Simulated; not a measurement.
Crystal: MnIr.

```
Ir Mn
1.0
     1.32460    0.76476    4.23986
    -1.32460    0.76476    4.23986
     0.00000   -1.52951    4.23986
Ir Mn
1 1
Direct
  0.00000 0.00000 0.00000
  0.50000 0.50000 0.50000
```

The cell comes from a database or a generator and needn't be the stable form of this composition.

* Program: an electronic-structure code
* Task: relaxation of cell and atoms
* Functional: HSE06
* Potentials or basis: built-in PAW
* Cutoff: 420 eV (not typed: the program's choice for these potentials)
* k mesh: 6 × 6 × 6
* Occupations: fermi-dirac, width 0.05 eV
* Spin: collinear spin, ferromagnetic start
* Starting moments: [0.6, 4.0] μB

At the start: volume 12.88 Å³/atom.

Question: How do energy, volume and symmetry change on relaxing?

Answer: It ends after 9 steps and the volume is 14.96 Å³/atom (+16.1 %); space group R-3m (No. 166, to 0.05 Å); moment 5.01 μB per cell.

Step by step:
```tsv
step	energy change (eV)	largest force (eV/Å)	volume (Å³)
1	0.0000	0.0000	25.77
2	-0.3822	0.0000	28.92
3	-0.4131	0.0000	29.57
4	-0.4178	0.0000	30.10
5	-0.4209	0.0000	29.91
6	-0.4209	0.0000	29.91
7	-0.4255	0.0000	29.91
8	-0.4254	0.0000	29.92
9	-0.4255	0.0000	29.92
```

Final structure:
```yaml
crystal:
  lattice:
    - [1.42347, 0.82184, 4.26193]
    - [-1.42347, 0.82184, 4.26193]
    - [0.00000, -1.64369, 4.26193]
  atoms:
    - { symbol: Ir, position: [0.00000, 0.00000, 0.00000] }
    - { symbol: Mn, position: [0.50000, 0.50000, 0.50000] }
```

Caveat: the k mesh is coarse (spacing up to 0.46 Å⁻¹), so the values aren't converged, least of all with exact exchange; the magnetic or orbital state may not be the lowest; the volume moved by over 15 %; the plane-wave basis is chosen anew once the cell has moved, so the energies of steps on either side of that aren't comparable; the PAW data sets come from PBE, with cores solved anew for the run's functional, which leaves a small shift of forces and pressure.

The HSE06 cell relaxation behind this (2 atoms in its input) took 3.1 min of wall time on one NVIDIA H100 GPU, with 2 threads of AMD EPYC 7R13 (Zen 3). The host was shared, and the program was a development build.
